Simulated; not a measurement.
Take a crystal in which Sn has been replaced by Ge on all its sites, with the cell rescaled by a rough guess (in some cases also distorted within its space group) and nothing relaxed:

```yaml
crystal:
  lattice:
    - [0.00000, 3.52219, 3.52219]
    - [3.52219, 0.00000, 3.52219]
    - [3.52219, 3.52219, 0.00000]
  atoms:
    - { symbol: Y, position: [0.00000, 0.00000, 0.00000] }
    - { symbol: Ge, position: [0.50000, 0.50000, 0.50000] }
    - { symbol: Ge, position: [0.25000, 0.25000, 0.25000] }
    - { symbol: Ge, position: [0.75000, 0.75000, 0.75000] }
```

Computed with DFT PBE, scalar-relativistic, plane waves, PAW.

Plane waves to 420 eV, a k mesh through Γ of 10×10×10 on the computed 4-atom cell and Gaussian smearing (0.10 eV); no spin polarisation.

Q: Will this cell want to expand or contract, and how hard?

A: The pressure is -0.5 GPa (positive in compression), so the cell would contract.

Q: Is it a metal on this mesh?

A: Yes, a band crosses the Fermi level.

Q: What is its energy against the elements in their standard states?

A: -0.097 eV/atom at this unrelaxed geometry, with the elements in the same functional.

Cost: 3 timed runs behind this (inputs of 2 to 4 atoms) took 1.4 to 18 s of wall time each, on one thread (processor not recorded). Among them: PBE single point, 18 s. Launch command of the longest: `dft run input.yaml --threads 1 --pin off --max-ram 1331MiB --backend cpu --events-out ev --progress --plain --runs-dir out`. The program was a development build.
